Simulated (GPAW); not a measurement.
SmS: equation of state with r2SCAN

SmS:

```xyz
2
Lattice="0.0000 2.9400 2.9400 2.9400 0.0000 2.9400 2.9400 2.9400 0.0000" Properties=species:S:1:pos:R:3 pbc="T T T"
Sm    2.9400    2.9400    2.9400
S     0.0000    0.0000    0.0000
```

```yaml
Program: GPAW 26.7.0
Task: equation of state
Functional: r2SCAN
Potentials_or_basis: GPAW PAW data sets (gpaw-data 1.2.1)
Cutoff: 800 eV
Basis: pw
k_mesh: 6 × 6 × 6
Occupations: fermi-dirac, width 0.05 eV
Spin: collinear spin, ferromagnetic start
Starting_moments: "[5.0, 0.0] μB"
Ranks: 4
Maxiter: 150
Eos_scales: "[0.94, 0.96, 0.98, 1.0, 1.02, 1.04, 1.06]"
```

* Equilibrium volume: 24.98 Å³/atom (rough: see the caveat)
* Bulk modulus: 58 GPa (rough)

Energy against volume, from the lowest point:
```csv
volume (Å³/atom),energy (meV/atom)
23.887,9.34
24.396,2.56
24.904,0.00
25.412,1.22
25.920,5.90
26.429,13.66
26.937,24.15
```

Run time: 8.4 min on 4 MPI ranks on Arm Neoverse V1, with other jobs on the host, peak memory 2.6 GiB a rank.

Caveat: one-centre terms of the f shell are cut off; the magnetic or orbital state may not be the lowest; the PAW data sets were made with another functional, which shifts forces and pressure a little; without U or exact exchange the f levels are misplaced, which can shift volumes. The state reached can hang on the start; a lower one may exist.
